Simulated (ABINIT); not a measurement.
The system is Li2S.

```xyz
3
Lattice="0.0000 2.8445 2.8445 2.8445 0.0000 2.8445 2.8445 2.8445 0.0000" Properties=species:S:1:pos:R:3 pbc="T T T"
S     0.0000    0.0000    0.0000
Li    4.2668    4.2668    4.2668
Li    1.4223    1.4223    1.4223
```

Base run:

```yaml
Program: ABINIT 10.8.3 (patched build)
Functional: RPBE
Potentials_or_basis: JTH PAW PBE v2.0
Cutoff: 544 eV
k_mesh: 8 × 8 × 8
Occupations: fermi-dirac, width 0.05 eV
Spin: no spin polarisation
```

Its results: band gap on the k mesh 3.54 eV, indirect (least direct gap 4.45 eV); pressure 1.7 GPa.

Task: The run is repeated on the same cell with these changes: functional from RPBE to rPW86PBE. What comes out?

Result: Band gap on the k mesh 3.48 eV, indirect (least direct gap 4.34 eV); pressure 0.9 GPa.

Caveats: the PAW data sets were made with another functional, which shifts forces and pressure a little.

Not every run made on this cell is shown here.

Wall times with 3 atoms in the input: rPW86PBE band structure, 43 s on one thread of Arm Neoverse V2; RPBE band structure, 57 s on one thread of Arm Neoverse V1. Launch command: `abinit run.abi > log 2>&1`. This isn't a like-for-like benchmark. The hosts were shared with other jobs.
